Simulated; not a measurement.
RbBr: the effect of functional

Crystal: RbBr.

```
CELL_PARAMETERS angstrom
0.00000 3.49421 3.49421
3.49421 0.00000 3.49421
3.49421 3.49421 0.00000
ATOMIC_POSITIONS crystal
Rb 0.00000 0.00000 0.00000
Br 0.50000 0.50000 0.50000
```

The cell isn't the ideal one: volume scaled by 1.06.

Alike in all runs:

```yaml
Program: an electronic-structure code
Task: single point
Potentials_or_basis: all-electron LAPW, scalar-relativistic
Cutoff: 114 eV (chosen from the basis error)
Basis_error_allowed: 0.001 eV/atom
k_mesh: 7 × 7 × 7
Occupations: fermi-dirac, width 0.05 eV
Spin: no spin polarisation
```

Task: One run gave: gap on the mesh 4.09 eV; pressure -0.7 GPa. Which functional did it use?
A. PBEsol
B. LDA
C. r2SCAN

Result: A.

```csv
functional,gap on the mesh (eV),pressure (GPa)
LDA,3.82,-1.8
PBEsol,4.09,-0.7
r2SCAN,4.82,-0.4
```

Caveats: an odd mesh through Γ misses points on the zone boundary, where band edges often lie.

Runs at the PBE level aren't shown here.

Wall time of the runs with 2 atoms in the input: LDA single point, 4.5 s; PBEsol single point, 4.6 s; r2SCAN single point, 6.5 s. They ran on one thread of Arm Neoverse V1. This isn't a like-for-like benchmark. The hosts were shared, and the program was a development build.
